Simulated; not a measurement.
# CsBr: one input, then a changed one

The cell is COD entry 9008788, as deposited and not checked against the literature; nothing was relaxed. It is an old determination, and later ones may differ.

First run: DFT, PBE, all-electron LAPW, scalar-relativistic.

Command: `dft run input.yaml --threads 1 --pin off --max-ram 2048MiB --backend cpu --events-out ev --progress --plain --runs-dir out` The run took 4.6 s on 1 thread of Arm Neoverse V2, with other jobs on the host, peak memory 0.27 GiB.

```yaml
crystal:
  lattice:
    - [4.286, 0.0, 0.0]
    - [0.0, 4.286, 0.0]
    - [0.0, 0.0, 4.286]
  atoms:
    - { symbol: Cs, position: [0.0, 0.0, 0.0] }
    - { symbol: Br, position: [0.5, 0.5, 0.5] }
kpoints:
  mp_grid: { grid: [6, 6, 6] }
scf:
  occupations: { method: gaussian, width: 0.05 }
hamiltonian:
  xc: pbe
  pseudopotentials: { kind: all_electron, lapw: { basis_error: 0.00025 } }
output:
  forces: true
  stress: true
  eigenvalues: true
```

Result: converged; pressure 1.05 GPa; gap on the k mesh 4.53 eV; 8 SCF iterations.

No spin–orbit coupling, which matters for the heavy atoms here.

A second run of a changed input logged this at its end:

```
   |
 9 | kpoints:
10 |   mp_grid: { grid: [6, 6, 6] }
11 |   KSPACING: 0.3
   |   ^ unknown field `KSPACING`, expected one of mp_grid, list, band_path, initial_grid, further_shifts
12 | scf:
13 |   occupations: { method: gaussian, width: 0.05 }
   |
```

Task: What was wrong with the input?

Result: A keyword of another program, by this change (others could give a like log):
```diff
@@ -9,6 +9,8 @@
 kpoints:
   mp_grid: { grid: [6, 6, 6] }
+  KSPACING: 0.3
 scf:
   occupations: { method: gaussian, width: 0.05 }
+  max_iter: 50
 hamiltonian:
   xc: pbe
```
